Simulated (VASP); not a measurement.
# BeH2O2 (Behoite (deuterated)) (P2_12_12_1) in VASP: electric field gradients with PBE

Aim: the electric field gradients of BeH2O2 (Behoite (deuterated)) with PBE.

All numbers are computed with VASP 6.6.1; they aren't measurements. Logs are shortened: lines on timing, memory, paths and dates and some standing lists are left out, and cuts for length are marked.

## (1) Starting point

It takes space group P2_12_12_1 (No. 19, orthorhombic). Conventional cell: a = 4.526 Å, b = 4.632 Å, c = 7.019 Å, α = 90.00°, β = 90.00°, γ = 90.00°. Around Be (site symmetry 1) lie 4 O at 1.62 to 1.64 Å. H (site symmetry 1) is surrounded by 1 O at 0.96 Å. H (site symmetry 1) has 1 O at 0.98 Å as nearest neighbours. Around O (site symmetry 1) lie 1 H at 0.96 Å. O (site symmetry 1) is surrounded by 1 H at 0.98 Å.

## (2) Electric field gradients, PBE

INCAR

```
PREC     = Accurate       # precision mode
ENCUT    = 520            # plane-wave cutoff, eV
EDIFF    = 1E-8           # SCF threshold, eV
ISMEAR   = -1             # smearing method
SIGMA    = 0.02           # smearing width, eV
LREAL    = Auto         
LASPH    = T              # aspherical terms in the spheres
NELM     = 60             # most SCF steps
ALGO     = Fast           # electronic algorithm
ISIF     = 2              # what is computed and relaxed
LWAVE    = F              # write WAVECAR
LCHARG   = F              # write CHGCAR
GGA      = PE             # functional
LEFG     = T            
NBANDS   = 48             # bands
```

KPOINTS

```
regular mesh
0
Gamma
  5 5 3
```

POSCAR

```
BeH2O2
1.0
    4.5260000000      0.0000000000      0.0000000000
    0.0000000000      4.6318000000      0.0000000000
    0.0000000000      0.0000000000      7.0192000000
Be H O
4 8 8
Direct
    0.0327000000      0.7056000000      0.6270000000
    0.4673000000      0.2944000000      0.1270000000
    0.5327000000      0.7944000000      0.3730000000
    0.9673000000      0.2056000000      0.8730000000
    0.2734000000      0.0949000000      0.5643000000
    0.2266000000      0.9051000000      0.0643000000
    0.7734000000      0.4051000000      0.4357000000
    0.7266000000      0.5949000000      0.9357000000
    0.3528000000      0.4303000000      0.7805000000
    0.1472000000      0.5697000000      0.2805000000
    0.8528000000      0.0697000000      0.2195000000
    0.6472000000      0.9303000000      0.7195000000
    0.1894000000      0.1063000000      0.0454000000
    0.3106000000      0.8937000000      0.5454000000
    0.6894000000      0.3937000000      0.9546000000
    0.8106000000      0.6063000000      0.4546000000
    0.1522000000      0.4145000000      0.7286000000
    0.3478000000      0.5855000000      0.2286000000
    0.6522000000      0.0855000000      0.2714000000
    0.8478000000      0.9145000000      0.7714000000
```

Potentials or basis: VASP PAW PBE potentials, release 64 (Be, H, O).

Launch:

```console
$ cat potpaw_PBE.64/Be/POTCAR potpaw_PBE.64/H/POTCAR potpaw_PBE.64/O/POTCAR > POTCAR
$ mpirun -np 1 vasp_std > vasp.out
```

OUTCAR:

```text
PREC = Accurate
   ENCUT = 520
   EDIFF = 1E-8
   ISMEAR = -1
   LREAL = Auto
   LASPH = T
   NELM = 60
   ISIF = 2
   GGA = PE

 ion  position               nearest neighbor table
   1  0.033  0.706  0.627-  17 1.62  20 1.63  14 1.63  16 1.64
   2  0.467  0.294  0.127-  18 1.62  19 1.63  13 1.63  15 1.64
   3  0.533  0.794  0.373-  19 1.62  18 1.63  16 1.63  14 1.64
   4  0.967  0.206  0.873-  20 1.62  17 1.63  15 1.63  13 1.64
   5  0.273  0.095  0.564-  14 0.96
   6  0.227  0.905  0.064-  13 0.96
   7  0.773  0.405  0.436-  16 0.96
   8  0.727  0.595  0.936-  15 0.96
   9  0.353  0.430  0.781-  17 0.98
  10  0.147  0.570  0.281-  18 0.98
  11  0.853  0.070  0.219-  19 0.98
  12  0.647  0.930  0.719-  20 0.98
  13  0.189  0.106  0.045-   6 0.96   2 1.63   4 1.64
  14  0.311  0.894  0.545-   5 0.96   1 1.63   3 1.64
  15  0.689  0.394  0.955-   8 0.96   4 1.63   2 1.64
  16  0.811  0.606  0.455-   7 0.96   3 1.63   1 1.64
  17  0.152  0.414  0.729-   9 0.98   1 1.62   4 1.63
  18  0.348  0.586  0.229-  10 0.98   2 1.62   3 1.63
  19  0.652  0.086  0.271-  11 0.98   3 1.62   2 1.63
  20  0.848  0.914  0.771-  12 0.98   4 1.62   1 1.63

  LATTYP: Found a simple orthorhombic cell.
 ALAT       =     4.5260000000
 B/A-ratio  =     1.0233760495
 C/A-ratio  =     1.5508616880

  Lattice vectors:

 A1 = (   4.5260000000,   0.0000000000,   0.0000000000)
 A2 = (   0.0000000000,   4.6318000000,   0.0000000000)
 A3 = (   0.0000000000,   0.0000000000,   7.0192000000)

Analysis of symmetry for initial positions (statically):
=====================================================================
 Subroutine PRICEL returns:
 Original cell was already a primitive cell.

 Routine SETGRP: Setting up the symmetry group for a
 simple orthorhombic supercell.

 Subroutine GETGRP returns: Found  4 space group operations
 (whereof  1 operations were pure point group operations)
 out of a pool of  8 trial point group operations.

The static configuration has the point symmetry C_1 .
 The point group associated with its full space group is D_2 .

Analysis of symmetry for dynamics (positions and initial velocities):
=====================================================================
 Subroutine PRICEL returns:
 Original cell was already a primitive cell.

 Routine SETGRP: Setting up the symmetry group for a
 simple orthorhombic supercell.

 Subroutine GETGRP returns: Found  4 space group operations
 (whereof  1 operations were pure point group operations)
 out of a pool of  8 trial point group operations.

The dynamic configuration has the point symmetry C_1 .
 The point group associated with its full space group is D_2 .

 Subroutine INISYM returns: Found  4 space group operations
 (whereof  1 operations are pure point group operations),
 and found     1 'primitive' translations

----------------------------------------------------------------------------------------

                                     Primitive cell

  volume of cell :     147.1472

  direct lattice vectors                    reciprocal lattice vectors
     4.526000000  0.000000000  0.000000000     0.220945647  0.000000000  0.000000000
     0.000000000  4.631800000  0.000000000     0.000000000  0.215898787  0.000000000
     0.000000000  0.000000000  7.019200000     0.000000000  0.000000000  0.142466378

  length of vectors
     4.526000000  4.631800000  7.019200000     0.220945647  0.215898787  0.142466378

  position of ions in fractional coordinates (direct lattice)
     0.032700000  0.705600000  0.627000000
     0.467300000  0.294400000  0.127000000
     0.532700000  0.794400000  0.373000000
     0.967300000  0.205600000  0.873000000
     0.273400000  0.094900000  0.564300000
     0.226600000  0.905100000  0.064300000
[... 12 lines left out ...]
     0.652200000  0.085500000  0.271400000
     0.847800000  0.914500000  0.771400000
[... 92 lines left out ...]
   IBRION =     -1    ionic relax: 0-MD 1-quasi-New 2-CG
   NFREE  =      0    steps in history (QN), initial steepest desc. (CG)
   ISIF   =      2    stress and relaxation
   ISYM   =      2    0-nonsym 1-usesym 2-fastsym
   POTIM  = 0.5000    time-step for ionic-motion
   TEBEG  =    0.0;   TEEND  =   0.0 temperature during run
   PSTRESS=    0.0 pullay stress
   NELECT =      64.0000    total number of electrons
   NUPDOWN=      -1.0000    fix difference up-down
   EMIN   =  10.00;   EMAX   =-10.00  energy-range for DOS
   EFERMI =   0.00;   METHOD = LEGACY
   ISMEAR =    -1;   SIGMA  =   0.02  broadening in eV -4-tet -1-fermi 0-gaus
   EFERMI_NEDOS =   21; number of points for ismear=-14 and -15
   IALGO  =     68    algorithm
   IMIX   =      4    mixing-type and parameters
     AMIX     =   0.40;   BMIX     =  1.00
     AMIX_MAG =   1.60;   BMIX_MAG =  1.00
  volume/ion in A,a.u.               =       7.36        49.65
  Fermi-wavevector in a.u.,A,eV,Ry     =   1.240369  2.343957 20.932764  1.538515
  Thomas-Fermi vector in A             =   2.374812
   LORBIT       =      0    0 simple, 1 ext, 2 COOP (PROOUT), +10 PAW based schemes
   GGA     = PE    functional components
   LHFCALC =     F    Hartree Fock is set to
   AEXX    =    0.0000 exact exchange contribution
   IVDW    =     0    specifies the selected vdW correction
   LEPSILON=     F    determine dielectric tensor
   LRPA    =     F    only Hartree local field effects (RPA)
 non-spin polarized calculation
 RMM-DIIS sequential band-by-band and
  energy-cutoff  :      520.00
  volume of cell :      147.15
 maximum number of plane-waves:      3983
 NGX is ok and might be reduce to    36
   NGX = 17   NGY = 17   NGZ = 27

 number of electron      64.0000011 magnetization

 Free energy of the ion-electron system (eV)
  ---------------------------------------------------
  ext. energy  EPLUGINS =         0.00000000
  ---------------------------------------------------
  free energy    TOTEN  =      -116.16070834 eV

  energy without entropy =     -116.16070834  energy(sigma->0) =     -116.16070834

 E-fermi :   0.1769     XC(G=0):  -9.2439

 val. band max:       -0.2955173232   @ k =   0.0000   0.0000   0.0000
 cond. band min:       5.2189621985   @ k =   0.0000   0.0000   0.0000
 fundamental gap:      5.5144795217
 Fermi energy:         0.1769240207

 k-point     1 :       0.0000    0.0000    0.0000
  band No.  band energies     occupation
      1     -19.0724      2.00000
      2     -18.3304      2.00000
      3     -18.2303      2.00000
      4     -17.8445      2.00000
      5     -17.7640      2.00000
      6     -17.7115      2.00000
[... 835 lines left out ...]
     43      12.1243      0.00000
     44      12.3344      0.00000
 [bands above 44 left out]

------------------------ aborting loop because EDIFF is reached ----------------------------------------

  FORCE on cell =-STRESS in cart. coord.  units (eV):
  Direction    XX          YY          ZZ          XY          YZ          ZX
  --------------------------------------------------------------------------------------
  -------------------------------------------------------------------------------------
  Total        3.1810811      7.1667681      2.2770136      0.0000000      0.0000000      0.0000000
  in kB       34.6364487     78.0336582     24.7927241      0.0000000      0.0000000      0.0000000
  external PRESSURE =      45.8209437 kB  Pullay stress =       0.0000000 kB

 VOLUME and BASIS-vectors are now :
 -----------------------------------------------------------------------------
  energy-cutoff  :      520.00
  volume of cell :      147.15
      direct lattice vectors                 reciprocal lattice vectors
     4.526000000  0.000000000  0.000000000     0.220945647  0.000000000  0.000000000
     0.000000000  4.631800000  0.000000000     0.000000000  0.215898787  0.000000000
     0.000000000  0.000000000  7.019200000     0.000000000  0.000000000  0.142466378

 POSITION                                       TOTAL-FORCE (eV/Angst)
 -----------------------------------------------------------------------------------
      0.14800      3.26820      4.40104         0.046477     -0.071456     -0.130480
      2.11500      1.36360      0.89144        -0.046477      0.071456     -0.130480
      2.41100      3.67950      2.61816         0.046477      0.071456      0.130480
      4.37800      0.95230      6.12776        -0.046477     -0.071456      0.130480
      1.23741      0.43956      3.96093        -0.263261      1.195794      0.172569
      1.02559      4.19224      0.45133         0.263261     -1.195794      0.172569
[... 12 lines left out ...]
      2.95186      0.39602      1.90501         0.315133      0.063154      0.068451
      3.83714      4.23578      5.41461        -0.315133     -0.063154      0.068451
 -----------------------------------------------------------------------------------
    total drift:                                0.000000     -0.000000      0.000000

  FREE ENERGIE OF THE ION-ELECTRON SYSTEM (eV)
  ---------------------------------------------------
  free  energy   TOTEN  =      -116.1607083396 eV

  energy  without entropy=     -116.1607083396  energy(sigma->0) =     -116.16070834

 Electric field gradients (V/A^2)
---------------------------------------------------------------------
 ion       V_xx      V_yy      V_zz      V_xy      V_xz      V_yz
---------------------------------------------------------------------
   1       0.148    -1.040     0.892     0.097     0.003     0.042
   2       0.148    -1.040     0.892     0.097    -0.003    -0.042
   3       0.148    -1.040     0.892    -0.097    -0.003     0.042
   4       0.148    -1.040     0.892    -0.097     0.003    -0.042
   5     -19.767    41.281   -21.514   -10.461    -2.187     7.783
   6     -19.767    41.281   -21.514   -10.461     2.187    -7.783
[... 12 lines left out ...]
  19      87.861   -45.346   -42.515   -15.808   -52.874   -20.116
  20      87.861   -45.346   -42.515   -15.808    52.874    20.116
---------------------------------------------------------------------

 Electric field gradients after diagonalization (V/A^2)
 (convention: |V_zz| > |V_xx| > |V_yy|)
----------------------------------------------------------------------
 ion       V_xx      V_yy      V_zz     asymmetry (V_yy - V_xx)/ V_zz
----------------------------------------------------------------------
   1       0.893     0.156    -1.049       0.703
   2       0.893     0.156    -1.049       0.703
   3       0.893     0.156    -1.049       0.703
   4       0.893     0.156    -1.049       0.703
   5     -23.007   -21.003    44.009       0.046
   6     -23.007   -21.003    44.009       0.046
[... 12 lines left out ...]
  19     -78.944   -28.114   107.057       0.475
  20     -78.944   -28.114   107.057       0.475
----------------------------------------------------------------------

           NMR quadrupolar parameters

 Cq : quadrupolar parameter    Cq=e*Q*V_zz/h
 eta: asymmetry parameters     (V_yy - V_xx)/ V_zz
 Q  : nuclear electric quadrupole moment in mb (millibarn)
----------------------------------------------------------------------
 ion       Cq(MHz)       eta       Q (mb)
----------------------------------------------------------------------
   1      -0.003       0.703       1.000
   2      -0.003       0.703       1.000
   3      -0.003       0.703       1.000
   4      -0.003       0.703       1.000
   5       0.106       0.046       1.000
   6       0.106       0.046       1.000
[... 12 lines left out ...]
  19       0.259       0.475       1.000
  20       0.259       0.475       1.000
----------------------------------------------------------------------
```

Run time: 3.4 min. Hardware: 1 thread of Intel Xeon Platinum 8259CL at 2.50GHz (Skylake/Cascade Lake), shared host; peak memory 0.29 GiB.

Results:

* Free energy: -116.1607 eV
* Pressure: 4.6 GPa
* Largest force: 1.237 eV/Å
* Band gap on the k mesh: 5.51 eV, direct

Forces on the atoms (eV/Å):
```
Be   0.046 -0.071 -0.130
Be  -0.046  0.071 -0.130
Be   0.046  0.071  0.130
Be  -0.046 -0.071  0.130
H   -0.263  1.196  0.173
H    0.263 -1.196  0.173
H   -0.263 -1.196 -0.173
H    0.263  1.196 -0.173
H    0.133  0.014  0.064
H   -0.133 -0.014  0.064
H    0.133 -0.014 -0.064
H   -0.133  0.014 -0.064
O   -0.350  1.157 -0.063
O    0.350 -1.157 -0.063
O   -0.350 -1.157  0.063
O    0.350  1.157  0.063
O    0.315 -0.063 -0.068
O   -0.315  0.063 -0.068
O    0.315  0.063  0.068
O   -0.315 -0.063  0.068
```

Levels at points of the mesh, in eV from the valence-band top:
| k point | band 30 | band 31 | band 32 | band 33 | band 34 | band 35 |
| --- | --- | --- | --- | --- | --- | --- |
| (0.00, 0.00, 0.00) | -0.14 | -0.05 | 0.00 | 5.51 | 8.62 | 8.65 |

Electric field gradients, principal values (V/Å²):
```
atom      Vxx      Vyy      Vzz
1 Be    0.156    0.893   -1.049
2 Be    0.156    0.893   -1.049
3 Be    0.156    0.893   -1.049
4 Be    0.156    0.893   -1.049
 5 H  -21.003  -23.007   44.009
 6 H  -21.003  -23.007   44.009
 7 H  -21.003  -23.007   44.009
 8 H  -21.003  -23.007   44.009
 9 H  -17.412  -19.198   36.610
10 H  -17.412  -19.198   36.610
11 H  -17.412  -19.198   36.610
12 H  -17.412  -19.198   36.610
13 O  -27.588  -76.513  104.101
14 O  -27.588  -76.513  104.101
15 O  -27.588  -76.513  104.101
16 O  -27.588  -76.513  104.101
17 O  -28.114  -78.944  107.057
18 O  -28.114  -78.944  107.057
19 O  -28.114  -78.944  107.057
20 O  -28.114  -78.944  107.057
```

Caveat: an odd mesh through Γ misses points on the zone boundary, where band edges often lie; forces of over 1 eV/Å show positions far from the minimum, so gaps and moduli don't describe the material at rest. As with any semilocal functional, this PBE gap is likely too small.
